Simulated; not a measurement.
# Al2O3 with a defect (As on an O site): a single-point run

The task is a single point on Al2O3 with a defect (As on an O site) that gives the gradients at the nuclei.

Method: DFT, PBE, plane-wave PAW, default files, scalar-relativistic.

## (1) The starting structure

Symmetry: C2, No. 5, monoclinic system. The conventional cell has a = 10.260 Å, b = 9.521 Å, c = 6.999 Å, α = 90.00°, β = 95.85°, γ = 90.00°. Around Al (site symmetry 1) lie 6 O at 1.85 to 1.97 Å. Al (site symmetry 1) has 5 O at 1.85 to 1.97 Å and 1 As at 1.97 Å as nearest neighbours. Around Al (site symmetry 1) lie 5 O at 1.85 to 1.97 Å and 1 As at 1.85 Å. Only part of the 22 independent sites is listed.

The input asks for a charge of +10 e on the cell.

As a file:

```
Al As O
1.0
    -4.76050   -2.74848    4.33187
     4.76050   -2.74848    4.33187
     0.00000    5.49695    4.33187
Al As O
16 1 23
Direct
  0.35216 0.35216 0.35216
  0.85216 0.85216 0.35216
  0.85216 0.35216 0.85216
  0.35216 0.85216 0.85216
  0.14784 0.14784 0.14784
  0.64784 0.64784 0.14784
  0.64784 0.14784 0.64784
  0.14784 0.64784 0.64784
  0.64784 0.64784 0.64784
  0.14784 0.14784 0.64784
  0.14784 0.64784 0.14784
  0.64784 0.14784 0.14784
  0.85216 0.85216 0.85216
  0.35216 0.35216 0.85216
  0.35216 0.85216 0.35216
  0.85216 0.35216 0.35216
  0.59666 0.40334 0.75000
  0.09666 0.90334 0.75000
  0.09666 0.40334 0.25000
  0.59666 0.90334 0.25000
  0.75000 0.59666 0.40334
  0.25000 0.09666 0.40334
  0.25000 0.59666 0.90334
  0.75000 0.09666 0.90334
  0.40334 0.75000 0.59666
  0.90334 0.25000 0.59666
  0.90334 0.75000 0.09666
  0.40334 0.25000 0.09666
  0.40334 0.59666 0.25000
  0.90334 0.09666 0.25000
  0.90334 0.59666 0.75000
  0.40334 0.09666 0.75000
  0.25000 0.40334 0.59666
  0.75000 0.90334 0.59666
  0.75000 0.40334 0.09666
  0.25000 0.90334 0.09666
  0.59666 0.25000 0.40334
  0.09666 0.75000 0.40334
  0.09666 0.25000 0.90334
  0.59666 0.75000 0.90334
```

## (2) Running it

Contents of input.yaml:

```yaml
crystal:
  lattice:
    - [-4.7605, -2.7484759565, 4.3318666667]
    - [4.7605, -2.7484759565, 4.3318666667]
    - [0.0, 5.4969519129, 4.3318666667]
  atoms:
    - { symbol: Al, position: [0.35216, 0.35216, 0.35216] }
    - { symbol: Al, position: [0.85216, 0.85216, 0.35216] }
    - { symbol: Al, position: [0.85216, 0.35216, 0.85216] }
    - { symbol: Al, position: [0.35216, 0.85216, 0.85216] }
    - { symbol: Al, position: [0.14784, 0.14784, 0.14784] }
    - { symbol: Al, position: [0.64784, 0.64784, 0.14784] }
    - { symbol: Al, position: [0.64784, 0.14784, 0.64784] }
    - { symbol: Al, position: [0.14784, 0.64784, 0.64784] }
    - { symbol: Al, position: [0.64784, 0.64784, 0.64784] }
    - { symbol: Al, position: [0.14784, 0.14784, 0.64784] }
    - { symbol: Al, position: [0.14784, 0.64784, 0.14784] }
    - { symbol: Al, position: [0.64784, 0.14784, 0.14784] }
    - { symbol: Al, position: [0.85216, 0.85216, 0.85216] }
    - { symbol: Al, position: [0.35216, 0.35216, 0.85216] }
    - { symbol: Al, position: [0.35216, 0.85216, 0.35216] }
    - { symbol: Al, position: [0.85216, 0.35216, 0.35216] }
    - { symbol: As, position: [0.59666, 0.40334, 0.75] }
    - { symbol: O, position: [0.09666, 0.90334, 0.75] }
    - { symbol: O, position: [0.09666, 0.40334, 0.25] }
    - { symbol: O, position: [0.59666, 0.90334, 0.25] }
    - { symbol: O, position: [0.75, 0.59666, 0.40334] }
    - { symbol: O, position: [0.25, 0.09666, 0.40334] }
    - { symbol: O, position: [0.25, 0.59666, 0.90334] }
    - { symbol: O, position: [0.75, 0.09666, 0.90334] }
    - { symbol: O, position: [0.40334, 0.75, 0.59666] }
    - { symbol: O, position: [0.90334, 0.25, 0.59666] }
    - { symbol: O, position: [0.90334, 0.75, 0.09666] }
    - { symbol: O, position: [0.40334, 0.25, 0.09666] }
    - { symbol: O, position: [0.40334, 0.59666, 0.25] }
    - { symbol: O, position: [0.90334, 0.09666, 0.25] }
    - { symbol: O, position: [0.90334, 0.59666, 0.75] }
    - { symbol: O, position: [0.40334, 0.09666, 0.75] }
    - { symbol: O, position: [0.25, 0.40334, 0.59666] }
    - { symbol: O, position: [0.75, 0.90334, 0.59666] }
    - { symbol: O, position: [0.75, 0.40334, 0.09666] }
    - { symbol: O, position: [0.25, 0.90334, 0.09666] }
    - { symbol: O, position: [0.59666, 0.25, 0.40334] }
    - { symbol: O, position: [0.09666, 0.75, 0.40334] }
    - { symbol: O, position: [0.09666, 0.25, 0.90334] }
    - { symbol: O, position: [0.59666, 0.75, 0.90334] }
total_charge: 10
kpoints:
  mp_grid: { grid: [3, 3, 3] }
scf:
  occupations: { method: fermi_dirac, width: 0.01 }
  max_iter: 100
hamiltonian:
  xc: pbe
  pseudopotentials: { kind: paw }
output:
  forces: true
  stress: true
  populations: true
  efg:
    quadrupole_moments_barn: { Al: 0.1466, As: 0.311, O: -0.02558 }
    contact_densities: true
```

Started as:

```bash
$ dft run input.yaml --threads 1 --pin off --max-ram 3072MiB --backend cpu --events-out ev --progress --plain --runs-dir out
```

**Question.** How will this run end, and is anything wrong with its input?

The run converged and reported no error. It gives a pressure of 52 GPa and a largest force of 17.7 eV/Å, which is large; a structure far from rest gives such values too, whatever the setting.

Look at the input: total_charge is 10. The typed charge changes the electron count, so this is no longer the system that was meant.

To check: set total_charge to -1.

Time and hardware: of two timed runs behind this (inputs of 40 atoms), the shorter needed 74 s of wall time and the longer 85 s, on one thread of Arm Neoverse V2. The hosts were shared, and the program was a development build.
